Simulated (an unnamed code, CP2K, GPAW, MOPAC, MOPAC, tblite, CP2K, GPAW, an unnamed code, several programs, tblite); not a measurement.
**K2S: cheap methods against density-functional theory**

Aim: run K2S through methods of unlike cost and see what each gets, and at what price.

Method: no spin polarisation, static lattice; gaps from single points on the cell relaxed beforehand with r²SCAN, in MOPAC, tblite, CP2K, GPAW, the unnamed code (versions at each run).

**1. The system as given**

It takes space group Fm-3m (No. 225, cubic). The conventional cell has a = 7.405 Å, b = 7.405 Å, c = 7.405 Å, α = 90.00°, β = 90.00°, γ = 90.00°. K (site symmetry -43m) is surrounded by 4 S at 3.21 Å. Around S (site symmetry m-3m) lie 8 K at 3.21 Å.

Structure file:

```
K S
1.0
     0.00000    3.70272    3.70272
     3.70272    0.00000    3.70272
     3.70272    3.70272    0.00000
K S
2 1
Cartesian
  1.8514 1.8514 1.8514
  5.5541 5.5541 5.5541
  0.0000 0.0000 0.0000
```

**2. PM6 (semi-empirical, MOPAC 23.2.5)**

The gap of PM6 and PM7 is a difference of Hartree-Fock-like orbital energies, with no screening; it often comes out too large, and it hangs on the parameters.

run.mop reads:

```
PM6 1SCF GRADIENTS AUX(PRECISION=6) THREADS=1
crystal as a cluster of 2x2x2 conventional cells

K 9.256797 1 1.851359 1 1.851359 1
K 12.959515 1 5.554078 1 5.554078 1
S 7.405437 1 0.000000 1 0.000000 1
K 12.959515 1 5.554078 1 1.851359 1
K 1.851359 1 9.256797 1 5.554078 1
S 11.108156 1 3.702719 1 0.000000 1
K 12.959515 1 1.851359 1 5.554078 1
K 1.851359 1 5.554078 1 9.256797 1
S 11.108156 1 0.000000 1 3.702719 1
K 1.851359 1 1.851359 1 1.851359 1
K 5.554078 1 5.554078 1 5.554078 1
S 0.000000 1 0.000000 1 0.000000 1
K 5.554078 1 5.554078 1 1.851359 1
K 9.256797 1 9.256797 1 5.554078 1
S 3.702719 1 3.702719 1 0.000000 1
K 9.256797 1 9.256797 1 1.851359 1
K 12.959515 1 12.959515 1 5.554078 1
S 7.405437 1 7.405437 1 0.000000 1
K 12.959515 1 12.959515 1 1.851359 1
K 1.851359 1 1.851359 1 5.554078 1
S 11.108156 1 11.108156 1 0.000000 1
K 5.554078 1 1.851359 1 5.554078 1
K 9.256797 1 5.554078 1 9.256797 1
S 3.702719 1 0.000000 1 3.702719 1
K 9.256797 1 5.554078 1 5.554078 1
K 12.959515 1 9.256797 1 9.256797 1
S 7.405437 1 3.702719 1 3.702719 1
K 12.959515 1 9.256797 1 5.554078 1
K 1.851359 1 12.959515 1 9.256797 1
S 11.108156 1 7.405437 1 3.702719 1
K 9.256797 1 1.851359 1 9.256797 1
K 12.959515 1 5.554078 1 12.959515 1
S 7.405437 1 0.000000 1 7.405437 1
K 12.959515 1 5.554078 1 9.256797 1
K 1.851359 1 9.256797 1 12.959515 1
S 11.108156 1 3.702719 1 7.405437 1
K 12.959515 1 1.851359 1 12.959515 1
K 1.851359 1 5.554078 1 1.851359 1
S 11.108156 1 0.000000 1 11.108156 1
K 1.851359 1 9.256797 1 1.851359 1
K 5.554078 1 12.959515 1 5.554078 1
S 0.000000 1 7.405437 1 0.000000 1
K 5.554078 1 12.959515 1 1.851359 1
K 9.256797 1 1.851359 1 5.554078 1
S 3.702719 1 11.108156 1 0.000000 1
K 1.851359 1 5.554078 1 5.554078 1
K 5.554078 1 9.256797 1 9.256797 1
S 0.000000 1 3.702719 1 3.702719 1
K 5.554078 1 9.256797 1 5.554078 1
K 9.256797 1 12.959515 1 9.256797 1
S 3.702719 1 7.405437 1 3.702719 1
K 9.256797 1 12.959515 1 5.554078 1
K 12.959515 1 1.851359 1 9.256797 1
S 7.405437 1 11.108156 1 3.702719 1
K 1.851359 1 1.851359 1 9.256797 1
K 5.554078 1 5.554078 1 12.959515 1
S 0.000000 1 0.000000 1 7.405437 1
K 5.554078 1 5.554078 1 9.256797 1
K 9.256797 1 9.256797 1 12.959515 1
S 3.702719 1 3.702719 1 7.405437 1
K 9.256797 1 9.256797 1 9.256797 1
K 12.959515 1 12.959515 1 12.959515 1
S 7.405437 1 7.405437 1 7.405437 1
K 12.959515 1 12.959515 1 9.256797 1
K 1.851359 1 1.851359 1 12.959515 1
S 11.108156 1 11.108156 1 7.405437 1
K 5.554078 1 1.851359 1 12.959515 1
K 9.256797 1 5.554078 1 1.851359 1
S 3.702719 1 0.000000 1 11.108156 1
K 9.256797 1 5.554078 1 12.959515 1
K 12.959515 1 9.256797 1 1.851359 1
S 7.405437 1 3.702719 1 11.108156 1
K 12.959515 1 9.256797 1 12.959515 1
K 1.851359 1 12.959515 1 1.851359 1
S 11.108156 1 7.405437 1 11.108156 1
K 1.851359 1 12.959515 1 5.554078 1
K 5.554078 1 1.851359 1 9.256797 1
S 0.000000 1 11.108156 1 3.702719 1
K 1.851359 1 9.256797 1 9.256797 1
K 5.554078 1 12.959515 1 12.959515 1
S 0.000000 1 7.405437 1 7.405437 1
K 5.554078 1 12.959515 1 9.256797 1
K 9.256797 1 1.851359 1 12.959515 1
S 3.702719 1 11.108156 1 7.405437 1
K 1.851359 1 5.554078 1 12.959515 1
K 5.554078 1 9.256797 1 1.851359 1
S 0.000000 1 3.702719 1 11.108156 1
K 5.554078 1 9.256797 1 12.959515 1
K 9.256797 1 12.959515 1 1.851359 1
S 3.702719 1 7.405437 1 11.108156 1
K 9.256797 1 12.959515 1 12.959515 1
K 12.959515 1 1.851359 1 1.851359 1
S 7.405437 1 11.108156 1 11.108156 1
K 1.851359 1 12.959515 1 12.959515 1
K 5.554078 1 1.851359 1 1.851359 1
S 0.000000 1 11.108156 1 11.108156 1
Tv 14.810875 1 0.000000 1 0.000000 1
Tv 0.000000 1 14.810875 1 0.000000 1
Tv 0.000000 1 0.000000 1 14.810875 1
```

Run with:

```bash
$ mopac run.mop
```

Output (excerpt; [...] marks lines left out):

```text
[...]
           Empirical Formula: K64 S32  =    96 atoms
[...]
     SCF FIELD WAS ACHIEVED
[...]
                                                       MOPAC v23.2.5 Linux
          FINAL HEAT OF FORMATION =      -4354.92976 KCAL/MOL =  -18221.02611 KJ/MOL
          H.o.F. per unit cell    =       -136.09155 KCAL, for 32 unit cells, unit cell = K2 S1
          GRADIENT NORM           =        301.42695          =       30.76426 PER ATOM
          IONIZATION POTENTIAL    =          0.079911 EV
          HOMO LUMO ENERGIES (EV) =         -0.080  7.818
          NO. OF FILLED LEVELS    =        128
          MOLECULAR WEIGHT        =       3528.2112         POINT GROUP:  C3v
          VOLUME OF UNIT CELL     =       3248.943 CUBIC ANGSTROMS
          DENSITY                 =          1.803 GRAMS/CC
                              A   =         14.811 ANGSTROMS
                              B   =         14.811 ANGSTROMS
                              C   =         14.811 ANGSTROMS
[...]
                             CARTESIAN COORDINATES
   1    K        9.256797000     1.851359000     1.851359000
   2    K       12.959515000     5.554078000     5.554078000
   3    S        7.405437000     0.000000000     0.000000000
   4    K       12.959515000     5.554078000     1.851359000
   5    K        1.851359000     9.256797000     5.554078000
   6    S       11.108156000     3.702719000     0.000000000
   7    K       12.959515000     1.851359000     5.554078000
   8    K        1.851359000     5.554078000     9.256797000
   9    S       11.108156000     0.000000000     3.702719000
  10    K        1.851359000     1.851359000     1.851359000
  11    K        5.554078000     5.554078000     5.554078000
  12    S        0.000000000     0.000000000     0.000000000
  13    K        5.554078000     5.554078000     1.851359000
[...]
              NET ATOMIC CHARGES AND DIPOLE CONTRIBUTIONS
  ATOM NO.   TYPE          CHARGE      No. of ELECS.   s-Pop       p-Pop       d-Pop
    1          K           0.759427        0.2406     0.00193     0.23865
    2          K           0.759426        0.2406     0.00193     0.23865
    3          S          -1.518854        7.5189     1.91984     5.59868     0.00033
    4          K           0.759427        0.2406     0.00193     0.23865
    5          K           0.759426        0.2406     0.00193     0.23865
    6          S          -1.518854        7.5189     1.91984     5.59868     0.00033
    7          K           0.759427        0.2406     0.00193     0.23865
    8          K           0.759426        0.2406     0.00193     0.23865
    9          S          -1.518854        7.5189     1.91984     5.59868     0.00033
   10          K           0.759427        0.2406     0.00193     0.23865
   11          K           0.759425        0.2406     0.00193     0.23865
   12          S          -1.518853        7.5189     1.91984     5.59868     0.00033
[...]
 * JOB ENDED NORMALLY *
[...]
```

Run time: 5.9 s. Hardware: 1 thread of Arm Neoverse V2, shared host; peak memory 0.069 GiB.

Gap 7.90 eV. The 96 atoms of the cluster fold only a few k-points onto the zone centre, so gap and energy may not be converged in the cluster's size.

**3. PM7 (semi-empirical, MOPAC 23.2.5)**

run.mop reads:

```
PM7 1SCF GRADIENTS AUX(PRECISION=6) THREADS=1
crystal as a cluster of 2x2x2 conventional cells

K 9.256797 1 1.851359 1 1.851359 1
K 12.959515 1 5.554078 1 5.554078 1
S 7.405437 1 0.000000 1 0.000000 1
K 12.959515 1 5.554078 1 1.851359 1
K 1.851359 1 9.256797 1 5.554078 1
S 11.108156 1 3.702719 1 0.000000 1
K 12.959515 1 1.851359 1 5.554078 1
K 1.851359 1 5.554078 1 9.256797 1
S 11.108156 1 0.000000 1 3.702719 1
K 1.851359 1 1.851359 1 1.851359 1
K 5.554078 1 5.554078 1 5.554078 1
S 0.000000 1 0.000000 1 0.000000 1
K 5.554078 1 5.554078 1 1.851359 1
K 9.256797 1 9.256797 1 5.554078 1
S 3.702719 1 3.702719 1 0.000000 1
K 9.256797 1 9.256797 1 1.851359 1
K 12.959515 1 12.959515 1 5.554078 1
S 7.405437 1 7.405437 1 0.000000 1
K 12.959515 1 12.959515 1 1.851359 1
K 1.851359 1 1.851359 1 5.554078 1
S 11.108156 1 11.108156 1 0.000000 1
K 5.554078 1 1.851359 1 5.554078 1
K 9.256797 1 5.554078 1 9.256797 1
S 3.702719 1 0.000000 1 3.702719 1
K 9.256797 1 5.554078 1 5.554078 1
K 12.959515 1 9.256797 1 9.256797 1
S 7.405437 1 3.702719 1 3.702719 1
K 12.959515 1 9.256797 1 5.554078 1
K 1.851359 1 12.959515 1 9.256797 1
S 11.108156 1 7.405437 1 3.702719 1
K 9.256797 1 1.851359 1 9.256797 1
K 12.959515 1 5.554078 1 12.959515 1
S 7.405437 1 0.000000 1 7.405437 1
K 12.959515 1 5.554078 1 9.256797 1
K 1.851359 1 9.256797 1 12.959515 1
S 11.108156 1 3.702719 1 7.405437 1
K 12.959515 1 1.851359 1 12.959515 1
K 1.851359 1 5.554078 1 1.851359 1
S 11.108156 1 0.000000 1 11.108156 1
K 1.851359 1 9.256797 1 1.851359 1
K 5.554078 1 12.959515 1 5.554078 1
S 0.000000 1 7.405437 1 0.000000 1
K 5.554078 1 12.959515 1 1.851359 1
K 9.256797 1 1.851359 1 5.554078 1
S 3.702719 1 11.108156 1 0.000000 1
K 1.851359 1 5.554078 1 5.554078 1
K 5.554078 1 9.256797 1 9.256797 1
S 0.000000 1 3.702719 1 3.702719 1
K 5.554078 1 9.256797 1 5.554078 1
K 9.256797 1 12.959515 1 9.256797 1
S 3.702719 1 7.405437 1 3.702719 1
K 9.256797 1 12.959515 1 5.554078 1
K 12.959515 1 1.851359 1 9.256797 1
S 7.405437 1 11.108156 1 3.702719 1
K 1.851359 1 1.851359 1 9.256797 1
K 5.554078 1 5.554078 1 12.959515 1
S 0.000000 1 0.000000 1 7.405437 1
K 5.554078 1 5.554078 1 9.256797 1
K 9.256797 1 9.256797 1 12.959515 1
S 3.702719 1 3.702719 1 7.405437 1
K 9.256797 1 9.256797 1 9.256797 1
K 12.959515 1 12.959515 1 12.959515 1
S 7.405437 1 7.405437 1 7.405437 1
K 12.959515 1 12.959515 1 9.256797 1
K 1.851359 1 1.851359 1 12.959515 1
S 11.108156 1 11.108156 1 7.405437 1
K 5.554078 1 1.851359 1 12.959515 1
K 9.256797 1 5.554078 1 1.851359 1
S 3.702719 1 0.000000 1 11.108156 1
K 9.256797 1 5.554078 1 12.959515 1
K 12.959515 1 9.256797 1 1.851359 1
S 7.405437 1 3.702719 1 11.108156 1
K 12.959515 1 9.256797 1 12.959515 1
K 1.851359 1 12.959515 1 1.851359 1
S 11.108156 1 7.405437 1 11.108156 1
K 1.851359 1 12.959515 1 5.554078 1
K 5.554078 1 1.851359 1 9.256797 1
S 0.000000 1 11.108156 1 3.702719 1
K 1.851359 1 9.256797 1 9.256797 1
K 5.554078 1 12.959515 1 12.959515 1
S 0.000000 1 7.405437 1 7.405437 1
K 5.554078 1 12.959515 1 9.256797 1
K 9.256797 1 1.851359 1 12.959515 1
S 3.702719 1 11.108156 1 7.405437 1
K 1.851359 1 5.554078 1 12.959515 1
K 5.554078 1 9.256797 1 1.851359 1
S 0.000000 1 3.702719 1 11.108156 1
K 5.554078 1 9.256797 1 12.959515 1
K 9.256797 1 12.959515 1 1.851359 1
S 3.702719 1 7.405437 1 11.108156 1
K 9.256797 1 12.959515 1 12.959515 1
K 12.959515 1 1.851359 1 1.851359 1
S 7.405437 1 11.108156 1 11.108156 1
K 1.851359 1 12.959515 1 12.959515 1
K 5.554078 1 1.851359 1 1.851359 1
S 0.000000 1 11.108156 1 11.108156 1
Tv 14.810875 1 0.000000 1 0.000000 1
Tv 0.000000 1 14.810875 1 0.000000 1
Tv 0.000000 1 0.000000 1 14.810875 1
```

Run with:

```bash
$ mopac run.mop
```

Output (excerpt; [...] marks lines left out):

```text
[...]
           Empirical Formula: K64 S32  =    96 atoms
[...]
     SCF FIELD WAS ACHIEVED
[...]
                                                       MOPAC v23.2.5 Linux
          FINAL HEAT OF FORMATION =      -3724.53916 KCAL/MOL =  -15583.47186 KJ/MOL
          H.o.F. per unit cell    =       -116.39185 KCAL, for 32 unit cells, unit cell = K2 S1
          GRADIENT NORM           =        171.39028          =       17.49245 PER ATOM
          IONIZATION POTENTIAL    =          9.675323 EV
          HOMO LUMO ENERGIES (EV) =         -9.675 -0.680
          NO. OF FILLED LEVELS    =        128
          MOLECULAR WEIGHT        =       3528.2112         POINT GROUP:  C3v
          VOLUME OF UNIT CELL     =       3248.943 CUBIC ANGSTROMS
          DENSITY                 =          1.803 GRAMS/CC
                              A   =         14.811 ANGSTROMS
                              B   =         14.811 ANGSTROMS
                              C   =         14.811 ANGSTROMS
[...]
              NET ATOMIC CHARGES AND DIPOLE CONTRIBUTIONS
  ATOM NO.   TYPE          CHARGE      No. of ELECS.   s-Pop       p-Pop       d-Pop
    1          K           0.802115        0.1979     0.00001     0.19788
    2          K           0.802115        0.1979     0.00001     0.19788
    3          S          -1.604230        7.6042     1.95533     5.64868     0.00022
    4          K           0.802115        0.1979     0.00001     0.19788
    5          K           0.802115        0.1979     0.00001     0.19788
    6          S          -1.604229        7.6042     1.95533     5.64868     0.00022
    7          K           0.802115        0.1979     0.00001     0.19788
    8          K           0.802115        0.1979     0.00001     0.19788
    9          S          -1.604229        7.6042     1.95533     5.64868     0.00022
   10          K           0.802115        0.1979     0.00001     0.19788
   11          K           0.802115        0.1979     0.00001     0.19788
   12          S          -1.604230        7.6042     1.95533     5.64868     0.00022
[...]
 * JOB ENDED NORMALLY *
[...]
```

Run time: 6.8 s. Hardware: 1 thread of Arm Neoverse V2, shared host; peak memory 0.069 GiB.

Gap 9.00 eV. The 96 atoms of the cluster fold only a few k-points onto the zone centre, so gap and energy may not be converged in the cluster's size.

Further single points at scaled volumes (the reference cell, shape and fractional coordinates held; logs not shown):

| volume (Å³/atom) | energy (meV/atom, from the lowest) |
| --- | --- |
| 29.78 | 44.1 |
| 31.81 | 0.0 |
| 33.84 | 19.9 |
| 35.87 | 64.7 |
| 37.90 | 121.6 |

A third-order Birch-Murnaghan fit gives V₀ = 32.01 Å³ an atom and B₀ = 69 GPa, with shape and fractional coordinates held.

**4. GFN2-xTB (tight binding, tblite 0.8.0)**

run.py reads:

```python
import json
from ase import Atoms
from ase.build import make_supercell
from ase.units import Bohr, GPa, Hartree
from tblite.interface import Calculator

atoms = Atoms(['K', 'K', 'S'],
              cell=[[0.0, 3.70271867, 3.70271867], [3.70271867, 0.0, 3.70271867], [3.70271867, 3.70271867, 0.0]],
              scaled_positions=[[0.25, 0.25, 0.25], [0.75, 0.75, 0.75], [0.0, 0.0, 0.0]],
              pbc=True)
cluster = make_supercell(atoms, [[-2, 2, 2], [2, -2, 2], [2, 2, -2]])
calc = Calculator('GFN2-xTB', cluster.numbers, cluster.positions / Bohr, lattice=cluster.cell[:] / Bohr, periodic=cluster.pbc)
calc.set('temperature', 0.02 / Hartree)
calc.set('max-iter', 150)
res = calc.singlepoint()
levels = res.get('orbital-energies') * Hartree
nv = round(res.get('orbital-occupations').sum() / 2)
cells = len(cluster) // len(atoms)
out = {'energy_per_cell': res.get('energy') * Hartree / cells, 'homo': levels[nv - 1], 'lumo': levels[nv],
       'stress': (-res.get('virial') * Hartree / cluster.get_volume() / GPa).tolist(), 'charges': res.get('charges')[:len(atoms)].tolist(), 'electrons': 2 * nv / cells}
json.dump(out, open('results.json', 'w'))
for key, value in out.items():
    print(key, value)
```

Run with:

```bash
$ python run.py
```

Output:

```text
------------------------------------------------------------
  cycle        total energy    energy error   density error
------------------------------------------------------------
      1     -112.8479533705  -1.1334324E+02   4.2073297E-01
      2     -116.5407369084  -3.6927835E+00   2.0216854E-01
      3     -112.8837800370   3.6569569E+00   3.0345490E-01
      4     -117.7272535380  -4.8434735E+00   1.4742198E-01
      5     -116.9933924351   7.3386110E-01   1.7771520E-01
      6     -119.5191668508  -2.5257744E+00   2.0776202E-02
      7     -119.4922798744   2.6886976E-02   2.6086469E-02
      8     -119.5565916422  -6.4311768E-02   5.6143189E-03
      9     -119.5128041016   4.3787541E-02   2.1391353E-02
     10     -119.5561915753  -4.3387474E-02   4.7657866E-03
     11     -119.5376336602   1.8557915E-02   1.4204460E-02
     12     -119.5506854004  -1.3051740E-02   9.0251469E-03
     13     -119.5421993300   8.4860705E-03   1.2469275E-02
     14     -119.5540610068  -1.1861677E-02   6.6502949E-03
     15     -119.5582901955  -4.2291887E-03   9.6808717E-04
     16     -119.5583069611  -1.6765537E-05   7.8567784E-04
     17     -119.5568536213   1.4533398E-03   3.7457945E-03
     18     -119.5577667781  -9.1315676E-04   2.4230574E-03
     19     -119.5582544713  -4.8769322E-04   9.3422071E-04
     20     -119.5582471854   7.2858373E-06   8.8579453E-04
     21     -119.5582013033   4.5882146E-05   1.1382084E-03
     22     -119.5582943504  -9.3047143E-05   5.8527991E-04
     23     -119.5583169315  -2.2581037E-05   2.7958346E-04
     24     -119.5582871344   2.9797110E-05   6.1283802E-04
     25     -119.5583235029  -3.6368583E-05   7.8957719E-05
     26     -119.5583236074  -1.0442565E-07   6.5119746E-05
     27     -119.5583228130   7.9433056E-07   1.0720364E-04
     28     -119.5583235440  -7.3093921E-07   5.7517616E-05
     29     -119.5583235958  -5.1806353E-08   5.0042700E-05
     30     -119.5583235643   3.1449389E-08   5.3076309E-05
     31     -119.5583238327  -2.6837968E-07   9.3835360E-06
------------------------------------------------------------

energy_per_cell -101.6671156949481
homo -9.324208247876998
lumo -9.284239540410274
stress [[4.310111494602593, -6.173978417175669e-06, -6.1739785307048215e-06], [-6.173978417207203e-06, 4.31011149461213, -6.173978586678097e-06], [-6.1739785307103425e-06, -6.173978586755701e-06, 4.310111494608395]]
charges [0.5359253682315789, 0.5359142051479424, -1.0718229868137523]
electrons 8.0
```

Gap 0.04 eV; pressure 4.3 GPa. The 96 atoms of the cluster fold only a few k-points onto the zone centre, so gap and energy may not be converged in the cluster's size.

Further single points at scaled volumes (the reference cell, shape and fractional coordinates held; logs not shown):

| volume (Å³/atom) | energy (meV/atom, from the lowest) |
| --- | --- |
| 29.78 | 233.1 |
| 31.81 | 145.5 |
| 33.84 | 81.6 |
| 35.87 | 34.6 |
| 37.90 | 0.0 |

The lowest point lies at the end of the range, so no fit is made.

(Part 1 of 2 ends here.)
